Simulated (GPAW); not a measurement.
Runs of GPAW 26.7.0 on ZnO (zincite). It takes space group P6_3mc (No. 186, hexagonal). Conventional cell: a = 3.249 Å, b = 3.249 Å, c = 5.206 Å, α = 90.00°, β = 90.00°, γ = 120.00°. Zn (site symmetry 3m) has 4 O at 1.97 to 1.98 Å as nearest neighbours. O (site symmetry 3m) has 4 Zn at 1.97 to 1.98 Å as nearest neighbours. 

```csv
task,level,potentials or basis,cell,k mesh,maxiter,optimizer,fmax,max steps,older calculator (legacy_gpaw),gap on the mesh (eV),pressure (GPa),relaxed volume (Å³/atom),largest force (eV/Å)
relaxation of cell and atoms,PBEsol+D3(BJ),"PAW data sets generated in the run's folder for this functional, pw",relaxed,6 × 6 × 4,150,BFGS,0.02 eV/Å,60,-,0.72,-0.1,11.57,0.01
band structure,optB88-vdW,"GPAW PAW data sets (gpaw-data 1.2.1), pw",as given,6 × 6 × 3,150,-,-,-,yes,0.96,-,-,0.07
band structure,r2SCAN,"GPAW PAW data sets (gpaw-data 1.2.1), pw",as given,8 × 8 × 4,150,-,-,-,-,1.24,-1.7,-,0.07
relaxation of cell and atoms,PW91,"PAW data sets generated in the run's folder for this functional, pw",relaxed,6 × 6 × 3,150,FIRE,0.05 eV/Å,40,-,0.77,0.1,12.21,0.04
relaxation of cell and atoms,PW91+D4,"PAW data sets generated in the run's folder for this functional, pw",relaxed,6 × 6 × 3,150,BFGS,0.01 eV/Å,40,-,0.79,0.0,11.97,0.01
band structure,vdW-DF,"GPAW PAW data sets (gpaw-data 1.2.1), pw",as given,6 × 6 × 3,150,-,-,-,-,1.09,-,-,0.09
single point,PBEsol,"PAW data sets generated in the run's folder for this functional, pw",as given,9 × 9 × 5,150,-,-,-,-,0.69,-1.5,-,0.06
band structure,LDA,"JTH PAW 2.0, LDA, pw",as given,6 × 6 × 3,150,-,-,-,-,0.73,-8.1,-,0.05
single point,PBE,"SG15 ONCV 1.2, pw",as given,8 × 8 × 4,80,-,-,-,-,(b),(a),-,0.14
relaxation of cell and atoms,MS2,"GPAW PAW data sets (gpaw-data 1.2.1), pw",relaxed,6 × 6 × 3,150,BFGS,0.05 eV/Å,40,-,0.73,0.0,11.90,-
band structure,AM05,"PAW data sets generated in the run's folder for this functional, pw",as given,6 × 6 × 3,150,-,-,-,-,0.81,-0.3,-,0.07
relaxation of cell and atoms,BLYP+D3(BJ),"PAW data sets generated in the run's folder for this functional, pw",relaxed,6 × 6 × 3,150,BFGS,0.02 eV/Å,40,-,0.92,0.0,11.97,0.01
```

Alike in all rows: no spin polarisation; cutoff (eV) 800; smearing fermi-dirac 0.05 eV.

Problem. Fill in the values left out.

Solution. (a) -16.3; (b) 0.86.

Caveats: the real-space grid changes only in steps as the cell moves (some runs); an odd mesh through Γ misses points on the zone boundary, where band edges often lie (some runs); the PAW data sets were made with another functional, which shifts forces and pressure a little (some runs); the program truncates these outside data sets (some runs); so large a pressure means that the cell lies far from this level's equilibrium, or that cutoff or potentials fall short (some runs).

Not every run made on this cell is shown here.

Cost: 12 timed runs behind this (inputs of 4 atoms) took 64 s to 8.5 min of wall time each (median 2.6 min), on one thread of various Arm Neoverse and Intel Xeon processors. For example: PBE single point, 64 s; PBEsol single point, 93 s; PBEsol+D3(BJ) cell relaxation, 2.4 min; AM05 band structure, 2.7 min; MS2 cell relaxation, 5.5 min; r2SCAN band structure, 8.5 min. The times give a sense of scale, and aren't a controlled comparison. The hosts were shared with other jobs, which can slow a run.
